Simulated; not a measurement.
How much does the functional matter for the cell of La₃InN?

The starting cell is an entry of the Crystallography Open Database (2003):

```xyz
5
Lattice="5.1275 0.0000 0.0000 0.0000 5.1275 0.0000 0.0000 0.0000 5.1275" Properties=species:S:1:pos:R:3 pbc="T T T"
La    2.5638    2.5638    0.0000
La    0.0000    2.5638    2.5638
La    2.5638    0.0000    2.5638
In    0.0000    0.0000    0.0000
N     2.5638    2.5638    2.5638
```

Atoms and cell were relaxed at zero pressure with plane-wave PAW DFT (one set of PAW datasets, made under PBE, for all functionals; 420 eV, r2SCAN 500 eV; 6×6×6 Γ-centred mesh, fermi-dirac occupations of width 0.100 eV; no spin polarisation, no spin-orbit coupling, no dispersion correction), keeping the symmetry (Pm-3m, No. 221).

**Question.** What cells and energies do LDA, PBEsol, PBE, r2SCAN give?

**Answer.** The relaxed conventional cells:

```json
{"functional": "LDA", "a (Å)": "5.020", "volume (Å³/atom)": "25.30", "formation energy (eV/atom)": "-0.986"}
{"functional": "PBEsol", "a (Å)": "5.066", "volume (Å³/atom)": "26.00", "formation energy (eV/atom)": "-0.919"}
{"functional": "PBE", "a (Å)": "5.142", "volume (Å³/atom)": "27.19", "formation energy (eV/atom)": "-0.864"}
{"functional": "r2SCAN", "a (Å)": "5.141", "volume (Å³/atom)": "27.17", "formation energy (eV/atom)": "-1.035"}
{"functional": "the entry", "a (Å)": "5.128", "volume (Å³/atom)": "26.96", "formation energy (eV/atom)": "–"}
```

LDA gives the smallest volume and PBE the largest, 7.5 % more, the usual order, since LDA overbinds and PBE's gradient terms loosen the lattice. Against the entry's volume: LDA -6.2 %, PBEsol -3.6 %, PBE +0.8 %, r2SCAN +0.8 %; r2SCAN and PBE come about as near. The formation energies span 0.17 eV an atom, lowest under r2SCAN.

Caveats: each relaxation keeps the start's symmetry, so a distorted cell may lie lower; computed cells are at 0 K with fixed nuclei, while the entry holds thermal expansion, often some tenths of a per cent in volume and more in soft crystals; formation energies are at zero smearing against the elements' usual phases under the same functional, gases as free molecules, uncorrected.

Run times: 5 timed runs behind this (inputs of 5 atoms) took 16 to 29 s of wall time each (median 22 s), on 2 threads of Intel Xeon Platinum 8488C (Sapphire Rapids). Launch command: `dft run input.yaml --threads 2 --pin off --max-ram 5632MiB --backend cpu --events-out ev --progress --plain --runs-dir out`. The hosts were shared with other jobs. The program was a development build.
